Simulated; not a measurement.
# VO2: field gradients as cell or settings change, part 2 of 4

Aim: follow the field gradients at the nuclei of VO2 through further changes. The cell is an entry of the Crystallography Open Database (COD). Its positions were relaxed in an earlier run. Planned: z stretched by +2 %, ions relaxed; z stretched by +3 %, ions relaxed; functional LDA at the relaxed positions; functional PBEsol at the relaxed positions.

DFT, PBE, plane-wave PAW, default files, scalar-relativistic, as far as a step names no other.

### Step 3. Z stretched by +3 %, ions relaxed

Contents of input.yaml:

```yaml
crystal:
  lattice:
    - [6.015, -1.8465, 0.0]
    - [6.015, 1.8465, 0.0]
    - [-1.7803600742, 0.0, 6.3532482348]
  atoms:
    - { symbol: V, position: [0.8039411142, 0.8039411142, 0.7220041174], spin: 1.0 }
    - { symbol: V, position: [0.1960588858, 0.1960588858, 0.2779958826], spin: 1.0 }
    - { symbol: V, position: [0.9005390809, 0.9005390809, 0.2973193573], spin: 1.0 }
    - { symbol: V, position: [0.0994609191, 0.0994609191, 0.7026806427], spin: 1.0 }
    - { symbol: O, position: [0.6349626456, 0.6349626456, 0.7046689669] }
    - { symbol: O, position: [0.3650373544, 0.3650373544, 0.2953310331] }
    - { symbol: O, position: [0.8627947944, 0.8627947944, 0.9933525006] }
    - { symbol: O, position: [0.1372052056, 0.1372052056, 0.0066474994] }
    - { symbol: O, position: [0.9407217079, 0.9407217079, 0.6319640941] }
    - { symbol: O, position: [0.0592782921, 0.0592782921, 0.3680359059] }
    - { symbol: O, position: [0.7334699262, 0.7334699262, 0.3421015627] }
    - { symbol: O, position: [0.2665300738, 0.2665300738, 0.6578984373] }
magnetization:
  spin_polarized: true
kpoints:
  mp_grid: { grid: [10, 10, 6] }
scf:
  occupations: { method: fermi_dirac, width: 0.05 }
hamiltonian:
  xc: pbe
  pseudopotentials: { kind: paw }
output:
  forces: true
  stress: true
  populations: true
  efg:
    quadrupole_moments_barn: { V: -0.052, O: -0.02558 }
    contact_densities: true
relax:
  f_tol: 0.02
  max_steps: 60
```

The run is started by

```
> dft run input.yaml --threads 4 --pin off --max-ram 8192MiB --backend cpu --events-out ev --progress --plain --runs-dir out
```

The program printed:

```text
Warning: output.stress: scf.convergence.dr2_threshold = 1e-7 eV (the SCF's general default) is looser than the 1.2e-9 eV advised for a printed stress (1e-10 eV for each atom of the cell: 12). What an SCF threshold leaves in a stress goes as its square root, and in the free energy as the threshold itself, and one threshold admits the most on a small cell: of the crystals measured, under no hybrid functional and no lock of the moments, on runs that ended without the residual-converged pass, on stresses that held no estimate of that error, the worst erred by over 100 MPa in a component at 1e-7 eV an atom and by under 5 at 1e-10. Every solve of this run answers to scf.convergence.dr2_threshold, and the tensor of one is reported: a single SCF on the reported geometry and on this run's grids (its basis.xc_grid and basis.ecutrho_ratio typed), with scf.convergence.dr2_threshold at 1.2e-9 eV or tighter, prints it and tightens no other solve. Else set scf.convergence.dr2_threshold to 1.2e-9 eV or tighter. The threshold is an SCF's pass mark: one that does not reach it within its budget of iterations ends unconverged, or closes short of it on a stop that the run arms, and scf.convergence.dr2_threshold's page says what that costs each kind of run
Warning: RAYON_NUM_THREADS=4 ignored (pool sized by the plan → 4); use --threads N
Engine: dft, x86_64-unknown-linux-gnu
Pseudopotentials: kind: paw
Pseudopotential: V, paw, valence charge 13, recommended cutoff 420 eV (normal), V.paw
Pseudopotential: O, paw, valence charge 6, recommended cutoff 420 eV (normal), O.paw
Functional definition: PBE
  parameter kappa = 0.804
  parameter beta = 0.06672455060314922
  exchange = pbe_x(kappa = kappa, mu = beta*pi^2/3)
  correlation = pbe_c(beta = beta)
Crystal: 12 atoms, lattice volume = 141.127 Å³
Basis set: ecut = 420 eV, 2765 PW (Γ), exchange–correlation on 90×90×90 points (8 copies of the dense FFT grid, shifted against one another)
Bands: 64, of which v1, the nominal top of the filled ones, is band 50 counted from 1 (49 counted from 0)
Symmetry: 4 space group operations
Space group: C2/m (ITA 12), of the structure as read, at distance tolerance 5.2e-5 Å
Magnetic group: BNS 12.58 (UNI 65), of the structure as read, at distance tolerance 5.2e-5 Å
k-points: 172 of 600
Non-local potential: V, projectors of the file, l = 0: 3, l = 1: 2, l = 2: 3, l = 3: 1
Non-local potential: O, projectors of the file, l = 0: 2, l = 1: 2, l = 2: 1
PAW form: soft (Blöchl's): semilocal exchange-correlation on the pseudo side does not see the compensation charge
PAW one-centre angular grid: V, 590 points (default); XC on 64 Gauss nodes
PAW one-centre angular grid: O, 110 points (default); XC on 64 Gauss nodes
Initial density: superposition of atomic densities (chi_scale 0.1, normalization cell, long waves kept (reshape's long-wave potential 0.10 eV rms))
Starting moments: Σ|m| = 4 μB on 4 of 12 sites
Initial wavefunctions: pseudopotential atomic-orbital guess
Functional: x = pbe(κ = 0.804, μ = 0.2195149727645171), c = pbe(β = 0.06672455060314922)
SCF iter   1: F=—  HF=-16198.388231 eV  |F-HF|=—  |Δ(HF+E_count)|=         —  Δρ=3.32e-2 (↑3.32e-2 ↓2.84e-2)  dr2=4.63e0  dr2_m=3.33e-1  M=3.978 μB ∫|m|=4.526 μB  β_m=0.30  ethr=3.10e-3  ⟨swp⟩=5.4  Hψ=73873  notcnv=0  defer=4
Mixer restart at iter 1: flushing history
preconditioner: auto → Kerker (q_TF=auto, 2.576 Å⁻¹)  [metal: Δε(μ)=0.002 eV  Ē_g=9.668 eV  σ=0.050 eV  W_gap=0.01  n_scr=44 (ndim 8)  ℏωp=25.8 eV  f_vac=0.054  D(μ)=6.89/eV (n_scr^D=62)]
spin=Collinear: Kerker preconditioning applied to the charge; magnetization (m = ρ↑ − ρ↓) channel mixes plain (no charge-response kernel on spin).
SCF iter   2: F=—  HF=-16197.639554 eV  |F-HF|=—  |Δ(HF+E_count)|=   7.49e-1  Δρ=2.55e-2 (↑2.55e-2 ↓1.99e-2)  dr2=2.74e0  dr2_m=1.91e-1  M=3.996 μB ∫|m|=4.641 μB  β_m=0.62  ethr=3.10e-3  ⟨swp⟩=2.0  Hψ=28980  notcnv=0  defer=479
SCF iter   3: F=—  HF=-16197.839873 eV  |F-HF|=—  |Δ(HF+E_count)|=   2.00e-1  Δρ=9.43e-3 (↑9.43e-3 ↓8.80e-3)  dr2=9.38e-1  dr2_m=1.45e-2  M=4.000 μB ∫|m|=4.931 μB  β_m=0.67  ethr=2.74e-3  ⟨swp⟩=2.0  Hψ=34725  notcnv=0  defer=486
SCF iter   4: F=—  HF=-16197.579312 eV  |F-HF|=—  |Δ(HF+E_count)|=   2.61e-1  Δρ=5.45e-3 (↑5.45e-3 ↓4.90e-3)  dr2=2.46e-1  dr2_m=2.27e-3  M=4.000 μB ∫|m|=5.079 μB  β_m=0.83  ethr=9.38e-4  ⟨swp⟩=2.5  Hψ=35631  notcnv=0  defer=555
SCF iter   5: F=—  HF=-16197.626997 eV  |F-HF|=—  |Δ(HF+E_count)|=         —  Δρ=3.29e-3 (↑3.27e-3 ↓3.29e-3)  dr2=1.12e-1  dr2_m=1.84e-4  M=4.000 μB ∫|m|=5.088 μB  β_m=0.83  ethr=2.46e-4  ⟨swp⟩=2.3  Hψ=36032  notcnv=0  defer=555
Mixer restart at iter 5: flushing history
SCF iter   6: F=—  HF=-16197.650467 eV  |F-HF|=—  |Δ(HF+E_count)|=   2.35e-2  Δρ=1.81e-3 (↑1.81e-3 ↓1.63e-3)  dr2=5.37e-2  dr2_m=2.08e-4  M=4.000 μB ∫|m|=5.086 μB  β_m=0.92  ethr=1.12e-4  ⟨swp⟩=2.0  Hψ=35985  notcnv=0  defer=556
SCF iter   7: F=—  HF=-16197.655474 eV  |F-HF|=—  |Δ(HF+E_count)|=   5.01e-3  Δρ=1.26e-3 (↑1.26e-3 ↓1.06e-3)  dr2=2.90e-2  dr2_m=1.75e-4  M=4.000 μB ∫|m|=5.081 μB  β_m=0.96  ethr=5.37e-5  ⟨swp⟩=2.2  Hψ=33964  notcnv=0  defer=564
SCF iter   8: F=—  HF=-16197.661316 eV  |F-HF|=—  |Δ(HF+E_count)|=   5.84e-3  Δρ=8.44e-4 (↑8.44e-4 ↓4.33e-4)  dr2=3.00e-3  dr2_m=1.20e-4  M=4.000 μB ∫|m|=5.069 μB  β_m=0.88  ethr=2.90e-5  ⟨swp⟩=2.0  Hψ=35209  notcnv=0  defer=564
SCF iter   9: F=—  HF=-16197.662241 eV  |F-HF|=—  |Δ(HF+E_count)|=   9.24e-4  Δρ=4.08e-4 (↑4.08e-4 ↓2.02e-4)  dr2=7.36e-4  dr2_m=3.94e-5  M=4.000 μB ∫|m|=5.064 μB  β_m=0.94  ethr=3.00e-6  ⟨swp⟩=2.0  Hψ=42412  notcnv=0  defer=563
SCF iter  10: F=—  HF=-16197.662643 eV  |F-HF|=—  |Δ(HF+E_count)|=   4.03e-4  Δρ=3.15e-4 (↑3.15e-4 ↓1.30e-4)  dr2=3.27e-4  dr2_m=2.72e-5  M=4.000 μB ∫|m|=5.062 μB  β_m=0.97  ethr=7.36e-7  ⟨swp⟩=2.0  Hψ=31744  notcnv=0  defer=561
SCF iter  11: F=—  HF=-16197.662760 eV  |F-HF|=—  |Δ(HF+E_count)|=   1.17e-4  Δρ=1.59e-4 (↑1.59e-4 ↓7.95e-5)  dr2=1.08e-4  dr2_m=4.22e-6  M=4.000 μB ∫|m|=5.063 μB  β_m=0.98  ethr=3.27e-7  ⟨swp⟩=2.2  Hψ=27687  notcnv=0  defer=561
SCF iter  12: F=—  HF=-16197.662795 eV  |F-HF|=—  |Δ(HF+E_count)|=   3.48e-5  Δρ=1.10e-4 (↑1.10e-4 ↓4.60e-5)  dr2=3.83e-5  dr2_m=2.60e-6  M=4.000 μB ∫|m|=5.063 μB  β_m=0.96  ethr=1.08e-7  ⟨swp⟩=2.0  Hψ=35213  notcnv=0  defer=561
SCF iter  13: F=—  HF=-16197.662800 eV  |F-HF|=—  |Δ(HF+E_count)|=   4.90e-6  Δρ=5.89e-5 (↑5.89e-5 ↓1.69e-5)  dr2=1.09e-5  dr2_m=8.08e-7  M=4.000 μB ∫|m|=5.064 μB  β_m=0.97  ethr=3.83e-8  ⟨swp⟩=2.0  Hψ=30024  notcnv=0  defer=561
SCF iter  14: F=—  HF=-16197.662799 eV  |F-HF|=—  |Δ(HF+E_count)|=   4.49e-7  Δρ=4.86e-5 (↑4.86e-5 ↓7.71e-6)  dr2=4.84e-6  dr2_m=7.12e-7  M=4.000 μB ∫|m|=5.063 μB  β_m=0.98  ethr=1.09e-8  ⟨swp⟩=2.3  Hψ=34893  notcnv=0  defer=561
SCF iter  15: F=—  HF=-16197.662800 eV  |F-HF|=—  |Δ(HF+E_count)|=   6.34e-7  Δρ=3.77e-5 (↑3.77e-5 ↓4.96e-6)  dr2=3.30e-6  dr2_m=3.93e-7  M=4.000 μB ∫|m|=5.063 μB  β_m=0.99  ethr=4.84e-9  ⟨swp⟩=1.0  Hψ=22032  notcnv=0  defer=561
SCF iter  16: F=-16197.662797 eV  HF=-16197.662800 eV  |F-HF|=2.78e-6  |Δ(HF+E_count)|=   1.20e-7  Δρ=2.99e-5 (↑2.99e-5 ↓7.33e-6)  dr2=2.98e-6  dr2_m=1.93e-7  M=4.000 μB ∫|m|=5.063 μB  ethr=3.30e-9  ⟨swp⟩=2.0  Hψ=50490  notcnv=0
SCF 1 converged in 16 iterations: F = -16197.662797 eV  dr2 = 2.98e-6
relax step   1: F+E_penalty+E_count = -16197.66279741 eV  Δ(F+E_penalty+E_count) = +0.000e0 eV  max|allowed force component| = 1.426e0 eV/Å  Δτ_max = 0.0000 Å  (16 SCF iters, dr2 threshold 1.00e-5 eV, accepted)
[... from here on, the SCF cycles and remarks between the steps are left out ...]
relax step   2: F+E_penalty+E_count = -16197.71809138 eV  Δ(F+E_penalty+E_count) = -5.529e-2 eV  max|allowed force component| = 8.132e-1 eV/Å  Δτ_max = 0.0205 Å  (9 SCF iters, dr2 threshold 1.00e-4 eV, accepted)
relax step   3: F+E_penalty+E_count = -16197.74758939 eV  Δ(F+E_penalty+E_count) = -2.950e-2 eV  max|allowed force component| = 1.619e-1 eV/Å  Δτ_max = 0.0356 Å  (11 SCF iters, dr2 threshold 4.13e-5 eV, accepted)
relax step   4: F+E_penalty+E_count = -16197.75758678 eV  Δ(F+E_penalty+E_count) = -9.997e-3 eV  max|allowed force component| = 1.298e-1 eV/Å  Δτ_max = 0.0274 Å  (11 SCF iters, dr2 threshold 1.64e-6 eV, accepted)
relax step   5: F+E_penalty+E_count = -16197.76145279 eV  Δ(F+E_penalty+E_count) = -3.866e-3 eV  max|allowed force component| = 3.739e-2 eV/Å  Δτ_max = 0.0262 Å  (12 SCF iters, dr2 threshold 1.05e-6 eV, accepted)
relax step   6: F+E_penalty+E_count = -16197.76145760 eV  Δ(F+E_penalty+E_count) = -4.813e-6 eV  max|allowed force component| = 3.964e-2 eV/Å  Δτ_max = 0.0194 Å  (13 SCF iters, accepted)
relax step   7: F+E_penalty+E_count = -16197.76234494 eV  Δ(F+E_penalty+E_count) = -8.873e-4 eV  max|allowed force component| = 1.655e-2 eV/Å  Δτ_max = 0.0106 Å  (12 SCF iters, accepted)
NSCF: frozen V_eff on 172 k-points
the band table was solved once a step of the walk had ended and its energy, with any forces and stress, was formed, with the checks that follow a solve (95862 applications of the Hamiltonian). They found nothing against the state; the energy, forces and stress were not computed again (output.eigenvalues in the input reference)
SCF converged after 12 iterations
Magnetization: 4.0000 μB (52.0000 up, 48.0000 down)
Absolute magnetization: 4.9262 μB (∫|ρ↑−ρ↓|, with the PAW one-centre terms)
Spin contamination: 0.0691 ħ² per cell (⟨S²⟩ above its minimum at these occupations)
Per-site moments (μB) at R_I (Å): [(0.5727199806555493, 0.690164868486732), (0.5727199806555493, 0.6901648684867323), (1.0017681311900868, 0.7720666813589164), (1.0017681311900872, 0.7720666813589164), (-0.052960522045598965, 0.7817791932121969), (-0.05296052204559879, 0.7817791932121969), (-0.08065197164187708, 0.690164868486732), (-0.08065197164187722, 0.6901648684867323), (-0.052474064170354, 0.7720666813589164), (-0.05247406417035441, 0.7720666813589164), (-0.01280660012177931, 0.7935103251175983), (-0.012806600121779053, 0.7935103251175983)]
Free energy (F): -16197.762345 eV
Harris-Foulkes:  -16197.762345 eV  (|F-HF|=2.63e-8)
Internal energy: -16197.718165 eV  (E = F + TS)
E sigma→0 (E₀):  -16197.740255 eV
Entropy (-TS):   -0.044180 eV (-3.682 meV/atom)
Fermi energy:    8.603600 eV
--- Per-component energies (eV) ---
[... 14 lines left out ...]
--- Forces (eV/Å), atoms counted from 1 ---
  atom   1  V     -0.00134524    -0.00000000     0.00392801
  atom   2  V      0.00134524     0.00000000    -0.00392801
  atom   3  V     -0.00278812    -0.00000000     0.00810836
  atom   4  V      0.00278812     0.00000000    -0.00810836
  atom   5  O      0.01083111     0.00000000     0.00205201
  atom   6  O     -0.01083111    -0.00000000    -0.00205201
  atom   7  O     -0.00417083     0.00000000     0.00142603
  atom   8  O      0.00417083    -0.00000000    -0.00142603
  atom   9  O      0.01654550    -0.00000000    -0.00772991
  atom  10  O     -0.01654550     0.00000000     0.00772991
  atom  11  O      0.00677720     0.00000000     0.00380479
  atom  12  O     -0.00677720    -0.00000000    -0.00380479
  max |Σ_I F_I| component: 1.30e-18 eV/Å
--- Stress (GPa, compression-positive) ---
       -3.726825       0.000000      -0.604263
        0.000000      -2.172933      -0.000000
       -0.604260      -0.000000      -5.299438
  P = ⅓ Tr σ = -3.7331 GPa (-37.331 kbar)
--- PAW observables at the nuclei: V_zz in 10²¹ V/m², potentials from the cell's mean, atoms counted from 1 ---
  atom   1  V  V_zz =    +4.289524   η = 0.0432   by run symmetry: allowed   C_q = -5.3935 MHz
            electrostatic potential = -2687.701069 V   contact ρ = 66011.407634 e/Å³   contact ρ_s (e/Å³): all electrons -0.564253, valence +0.858528
  atom   2  V  V_zz =    +4.289524   η = 0.0432   by run symmetry: allowed   C_q = -5.3935 MHz
            electrostatic potential = -2687.701069 V   contact ρ = 66011.407634 e/Å³   contact ρ_s (e/Å³): all electrons -0.564253, valence +0.858528
  atom   3  V  V_zz =    +1.258386   η = 0.8215   by run symmetry: allowed   C_q = -1.5822 MHz
            electrostatic potential = -2688.016788 V   contact ρ = 66006.341128 e/Å³   contact ρ_s (e/Å³): all electrons -0.954373, valence +1.265845
  atom   4  V  V_zz =    +1.258386   η = 0.8215   by run symmetry: allowed   C_q = -1.5822 MHz
            electrostatic potential = -2688.016788 V   contact ρ = 66006.341128 e/Å³   contact ρ_s (e/Å³): all electrons -0.954373, valence +1.265845
  atom   5  O  V_zz =    -2.718369   η = 0.6032   by run symmetry: allowed   C_q = +1.6814 MHz
            electrostatic potential = -622.252729 V   contact ρ = 2157.667627 e/Å³   contact ρ_s (e/Å³): all electrons -0.071149, valence -0.160835
  atom   6  O  V_zz =    -2.718369   η = 0.6032   by run symmetry: allowed   C_q = +1.6814 MHz
            electrostatic potential = -622.252729 V   contact ρ = 2157.667627 e/Å³   contact ρ_s (e/Å³): all electrons -0.071149, valence -0.160835
  atom   7  O  V_zz =    +1.575549   η = 0.9543   by run symmetry: allowed   C_q = -0.9745 MHz
            electrostatic potential = -621.971847 V   contact ρ = 2159.333470 e/Å³   contact ρ_s (e/Å³): all electrons -0.171005, valence -0.314176
  atom   8  O  V_zz =    +1.575549   η = 0.9543   by run symmetry: allowed   C_q = -0.9745 MHz
            electrostatic potential = -621.971847 V   contact ρ = 2159.333470 e/Å³   contact ρ_s (e/Å³): all electrons -0.171005, valence -0.314176
  atom   9  O  V_zz =    +2.107357   η = 0.2365   by run symmetry: allowed   C_q = -1.3034 MHz
            electrostatic potential = -622.088691 V   contact ρ = 2157.624881 e/Å³   contact ρ_s (e/Å³): all electrons -0.137909, valence -0.227737
  atom  10  O  V_zz =    +2.107357   η = 0.2365   by run symmetry: allowed   C_q = -1.3034 MHz
            electrostatic potential = -622.088691 V   contact ρ = 2157.624881 e/Å³   contact ρ_s (e/Å³): all electrons -0.137909, valence -0.227737
  atom  11  O  V_zz =    +3.376599   η = 0.5748   by run symmetry: allowed   C_q = -2.0885 MHz
            electrostatic potential = -622.262363 V   contact ρ = 2157.390132 e/Å³   contact ρ_s (e/Å³): all electrons -0.003117, valence -0.026568
  atom  12  O  V_zz =    +3.376599   η = 0.5748   by run symmetry: allowed   C_q = -2.0885 MHz
            electrostatic potential = -622.262363 V   contact ρ = 2157.390132 e/Å³   contact ρ_s (e/Å³): all electrons -0.003117, valence -0.026568
--- Band table (eV; the first three rows and the last of 344) ---
  k-point 0 ↑: bands = ["-57.5302", "-57.5284", "-57.3774", "-57.3702", "-31.5732", "-31.5516", "-31.3494", "-31.3430", "-31.2998", "-31.2929", "-31.2366", "-31.2290", "-31.2214", "-31.1687", "-31.1478", "-31.1332", "-11.2694", "-10.6040", "-10.1019", "-10.0307", "-9.9499", "-9.8942", "-9.8272", "-9.7486", "1.8136", "2.0910", "2.2226", "2.2455", "2.5023", "2.6111", "2.6749", "2.8406", "3.1923", "3.3261", "3.8376", "4.1343", "4.2775", "4.5965", "4.6388", "4.7857", "4.8796", "5.0273", "5.2239", "5.3357", "5.3840", "5.4654", "5.9196", "5.9483", "7.7506", "7.9894", "8.3747", "8.4018", "8.6054", "8.6827", "9.4987", "9.6374", "9.6673", "9.8853", "10.2593", "10.4070", "10.4458", "10.7600", "11.0808", "11.3794"]
[... 3 lines left out ...]
--- Relaxed structure (7 steps of the walk, 7 accepted, 0 SCFs on fresh bases) ---
  F+E_penalty+E_count = -16197.76234494 eV   max|allowed force component| = 1.655e-2 eV/Å
  atoms:
    - { symbol: V, position: [0.808172319765119, 0.808172319765119, 0.7351133196579753] }
    - { symbol: V, position: [0.19182768023488084, 0.19182768023488084, 0.26488668034202456] }
    - { symbol: V, position: [0.8995313454730552, 0.8995313454730552, 0.302459330949253] }
    - { symbol: V, position: [0.10046865452694483, 0.10046865452694483, 0.6975406690507469] }
    - { symbol: O, position: [0.6369477659706786, 0.6369477659706786, 0.7062145810163133] }
    - { symbol: O, position: [0.3630522340293213, 0.3630522340293213, 0.2937854189836866] }
    - { symbol: O, position: [0.8654387054147292, 0.8654387054147292, 0.9960861878143706] }
    - { symbol: O, position: [0.13456129458527072, 0.13456129458527072, 0.003913812185629145] }
    - { symbol: O, position: [0.9389884319559447, 0.9389884319559447, 0.6279378735995531] }
    - { symbol: O, position: [0.06101156804405522, 0.06101156804405522, 0.3720621264004467] }
    - { symbol: O, position: [0.7298429056608414, 0.7298429056608414, 0.3307916690012523] }
    - { symbol: O, position: [0.27015709433915847, 0.27015709433915847, 0.6692083309987478] }
--- Löwdin populations: 12 sites ---
  site symbol       q [e]    m [muB]
     0      V     11.6435     0.8655
     1      V     11.6435     0.8655
     2      V     11.6599     1.3711
     3      V     11.6599     1.3711
     4      O      6.6593    -0.0657
     5      O      6.6593    -0.0657
     6      O      6.4974    -0.1089
     7      O      6.4974    -0.1089
     8      O      6.6507    -0.0680
     9      O      6.6507    -0.0680
    10      O      6.7259    -0.0135
    11      O      6.7259    -0.0135
  spilling = 0.003263 (of n_electrons = 100.000000)
```

It took 2.1 min on 4 threads of AMD EPYC 9R45 (Zen 5), shared host; peak memory 2.7 GiB.

The steps of the relaxation:

```csv
step,energy change (eV),largest force component (eV/Å)
1,0.0000,1.426
2,-0.0553,0.813
3,-0.0848,0.162
4,-0.0948,0.130
5,-0.0987,0.037
6,-0.0987,0.040
7,-0.0995,0.017
```

Atom 2 and its like (V) moved farthest, 0.088 Å; the mean move was 0.048 Å.

State: no gap over 0.1 eV on the mesh, largest force 0.018 eV/Å, pressure -3.7 GPa, net moment 4.00 μB.

Against step 2 (V_zz in 10²¹ V/m²):

```
site   atoms  V_zz, step 2  V_zz, step 3  η, step 2  η, step 3  m, step 2 (μB)  m, step 3 (μB)
  V1    1, 2          3.90          4.29       0.20       0.04            0.60            0.57
  V3    3, 4          1.30          1.26       0.79       0.82            0.97            1.00
  O5    5, 6         -2.71         -2.72       0.69       0.60           -0.05           -0.05
  O7    7, 8          1.42          1.58       0.97       0.95           -0.08           -0.08
  O9   9, 10          2.06          2.11       0.08       0.24           -0.05           -0.05
 O11  11, 12          3.23          3.38       0.53       0.57           -0.01           -0.01
```

The sizes of the gradients above 0.15 moved by 4 % in the median, 11 % at the site that moves most (small gradients counted from 0.15; O7, 1.42 to 1.58).

[end of part 2 of 4]
